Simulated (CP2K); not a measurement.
NaTiO2:

```
Ti Na O
1.0
     5.67240    0.00000    0.00000
     4.87210    2.90496    0.00000
     4.87210    1.34224    2.57627
Ti Na O
1 1 2
Direct
  0.50000 0.50000 0.50000
  0.00000 0.00000 0.00000
  0.23620 0.23620 0.23620
  0.76380 0.76380 0.76380
```

The cell comes from a database or a generator and needn't be the stable form of this composition.

Base run:

- Program: CP2K 2026.2
- Functional: PBE
- Potentials or basis: POTENTIAL_UZH Ti GTH-PBE-q12, Na GTH-PBE-q9, O GTH-PBE-q6; TZVP-MOLOPT-PBE-GTH basis
- Density cutoff: 19048 eV
- k mesh: 10 × 10 × 10
- Occupations: fermi-dirac, width 0.05 eV
- Spin: no spin polarisation

Its results: band gap on the k mesh none (metal or under the smearing width); pressure 3.0 GPa; largest force 0.245 eV/Å.

Task: After a change of settings the same cell gave: band gap on the k mesh none (metal or under the smearing width); pressure -7.1 GPa; largest force 0.051 eV/Å. Which change was it?
A. functional from PBE to HLE16
B. functional from PBE to PW91
C. functional from PBE to LDA
D. functional from PBE to vdW-DF2

Result: C.

LDA binds more tightly than PBE, so the same cell stands under less pressure.

Caveats: the basis of atomic orbitals isn't converged, which shifts pressures, moduli and gaps; an odd number of electrons without spin polarisation forces a metal; a magnetic or distorted state may lie lower; semilocal functionals often make such compounds metallic where correlation or magnetic order opens a gap, which also shifts bond lengths; the potentials were made for another functional, which shifts forces and pressure (some runs).

Cost: 7 timed runs behind this (inputs of 4 atoms) needed 6.4 to 14 min of wall time each (median 7 min), on one thread of Arm Neoverse V1. For example: LDA band structure, 6.4 min; PBE single point, 6.6 min; vdW-DF2 single point, 7 min; PW91 single point, 7.1 min; HLE16 single point, 10 min. Launch command of the longest: `OMP_NUM_THREADS=1 cp2k.psmp -i natio2_bands.inp -o natio2_bands.out`. The times give a sense of scale, and aren't a controlled comparison. The hosts were shared, so the times are rough.
